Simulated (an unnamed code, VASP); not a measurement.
Two plane-wave programs on H

```
CELL_PARAMETERS angstrom
-1.82493 1.82493 2.34021
1.82493 -1.82493 2.34021
1.82493 1.82493 -2.34021
ATOMIC_POSITIONS crystal
H 0.92075 0.92075 0.00000
H 0.07925 0.07925 0.00000
```

Alike in both runs: functional r2SCAN; k mesh 10 × 10 × 10; occupations gaussian, width 0.02 eV; no spin polarisation.

The unnamed code relaxed the structure, and its values are those at the end. VASP's run is a single point on that final structure, the one shown.

|  | VASP | unnamed code |
| --- | --- | --- |
| version | VASP 6.6.1 | unnamed code |
| potentials or method | VASP PAW PBE potentials, release 64 (H) | scalar-relativistic, plane waves, PAW |
| plane-wave cutoff (eV) | 520 | 500 |
| valence electrons in the cell | 2 | 2 |

|  | VASP | unnamed code | unnamed code less VASP |
| --- | --- | --- | --- |
| gap on the k mesh at the Fermi level (eV) | 10.30 | 10.29 | -0.008 |
| least direct gap on the mesh (eV) | 10.75 | 10.74 | -0.008 |
| pressure (GPa) | -0.1 | 0.0 | +0.15 |
| rms of the force components (eV/Å) | 0.003 | 0.001 | -0.0025 |

Caveats: the PAW data sets were made with another functional, which shifts forces and pressure a little (VASP). A k mesh can miss the band edges. r2SCAN opens gaps a little over a GGA but as a rule still falls short of measured ones.

Cost of the runs:

- unnamed code: 5.6 s of wall time on 1 thread of an Arm Neoverse V1, started by `dft run input.yaml --threads 1 --pin off --max-ram 2560MiB --backend cpu --events-out ev --progress --plain --runs-dir out`.

Each time is that of a single run on a host shared with other jobs, which can slow it. The unnamed code's time covers its whole relaxation, of 2 steps. The unnamed code was a development build. These times show the scale of the cost.
